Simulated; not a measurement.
**MgBr2: a single-point run**

Aim: a sound single-point run of MgBr2. The structure is shown as the input types it.

The COD entry's cell or inner coordinates are ideal or old and differ from later refinements, so a difference from it is no clean test against experiment.

Method: density functional or hybrid calculation with the settings of its input, plane waves (as first typed).

2 further runs of the same task are left out: 2 that didn't finish.

## (1) The starting structure

It takes space group P-3m1 (No. 164, trigonal). The conventional cell has a = 3.827 Å, b = 3.827 Å, c = 6.270 Å, α = 90.00°, β = 90.00°, γ = 120.00°. Mg (site symmetry -3m) is surrounded by 6 Br at 2.67 Å. Br (site symmetry 3m) is surrounded by 3 Mg at 2.67 Å.

Coordinates:

```
Mg Br
1.0
     3.82723    0.00000    0.00000
    -1.91361    3.31448    0.00000
     0.00000    0.00000    6.27047
Mg Br
1 2
Direct
  0.00000 0.00000 0.00000
  0.33333 0.66667 0.23920
  0.66667 0.33333 0.76080
```

## (2) Running it

Input file input.yaml:

```yaml
crystal:
  lattice:
    - [3.8272282002, 0.0, 0.0]
    - [-1.9136141001, 3.3144768474, 0.0]
    - [0.0, 0.0, 6.2704687788]
  atoms:
    - { symbol: Mg, position: [0.0, 0.0, 0.0] }
    - { symbol: Br, position: [0.3333333333, 0.6666666667, 0.2391986171] }
    - { symbol: Br, position: [0.6666666667, 0.3333333333, 0.7608013829] }
kpoints:
  mp_grid: { grid: [1, 1, 1] }
hamiltonian:
  xc: pbe
scf:
  occupations: { method: fixed }
  n_extra_bands: 4
output:
  forces: true
  stress: true
  eigenvalues: true
```

Run with:

```console
> dft run input.yaml --threads 4 --pin off --max-ram 3686MiB --backend cpu --events-out ev --progress --plain --runs-dir out
```

What happens when this is run?

This run ends as converged. It gives a pressure of 27 GPa, which is large; a structure far from rest gives such values too, whatever the setting.

Look at the input: kpoints.mp_grid.grid is [1, 1, 1]. Band dispersion is ignored when only one k-point is used.

Run again and compare: set kpoints.mp_grid.grid to [6, 6, 4].

Of two timed runs behind this (inputs of 3 atoms), the shorter took 0.24 s of wall time and the longer 0.56 s, on 4 threads (processor not recorded). For example: PBE single point, 0.56 s. The program was a development build.
